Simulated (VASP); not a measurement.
HfSi2:

```
CELL_PARAMETERS angstrom
1.83600 -7.28500 0.00000
1.83600 7.28500 0.00000
0.00000 0.00000 3.64100
ATOMIC_POSITIONS crystal
Hf 0.10600 0.89400 0.25000
Hf 0.89400 0.10600 0.75000
Si 0.75000 0.25000 0.25000
Si 0.25000 0.75000 0.75000
Si 0.44100 0.55900 0.25000
Si 0.55900 0.44100 0.75000
```

```yaml
Program: VASP 6.6.1
Task: relaxation of cell and atoms
Functional: BLYP
Dispersion: D3
Potentials_or_basis: VASP PAW PBE potentials, release 64 (Hf_pv, Si)
Cutoff: 600 eV
k_mesh: 8 × 8 × 7
Occupations: fermi-dirac, width 0.05 eV
Spin: no spin polarisation
```

At the start: pressure 0.4 GPa; volume 16.23 Å³/atom.

Q: Where does the relaxation end?

A: Over 11 steps the energy falls by 12.3 meV/atom and the volume is 16.37 Å³/atom (+0.8 %); space group Cmcm (No. 63, to 0.05 Å).

The path:
| step | energy change (eV) | largest force (eV/Å) | pressure (GPa) | volume (Å³) |
| --- | --- | --- | --- | --- |
| 1 | 0.0000 | 0.7749 | 0.37 | 97.40 |
| 2 | -0.0467 | 0.4170 | -0.28 | 97.92 |
| 3 | -0.0571 | 0.1233 | -0.63 | 98.30 |
| 4 | -0.0685 | 0.0657 | 0.79 | 97.44 |
| 5 | -0.0685 | 0.0650 | 0.78 | 97.45 |
| 6 | -0.0723 | 0.1338 | -0.40 | 98.39 |
| 7 | -0.0725 | 0.1200 | -0.15 | 98.19 |
| 8 | -0.0736 | 0.0262 | 0.03 | 98.12 |
| 9 | -0.0737 | 0.0172 | 0.06 | 98.11 |
| 10 | -0.0737 | 0.0170 | 0.07 | 98.10 |
| 11 | -0.0737 | 0.0046 | -0.05 | 98.21 |

Final structure:
```
CELL_PARAMETERS angstrom
1.83186 -7.37435 0.00000
1.83186 7.37435 0.00000
0.00000 0.00000 3.63508
ATOMIC_POSITIONS crystal
Hf 0.10713 0.89287 0.25000
Hf 0.89287 0.10713 0.75000
Si 0.74968 0.25032 0.25000
Si 0.25032 0.74968 0.75000
Si 0.44721 0.55279 0.25000
Si 0.55279 0.44721 0.75000
```

Caveat: the PAW data sets were made with another functional, which shifts forces and pressure a little; pairwise dispersion overbinds metals, which lowers pressure and volume.

Timing: the BLYP+D3 cell relaxation behind this (6 atoms in its input) needed 18 min on one MPI rank of Intel Xeon 6975P-C (Granite Rapids). Launch command: `mpirun -np 1 vasp_std > vasp.out`. The host was shared with other jobs, which can slow a run.
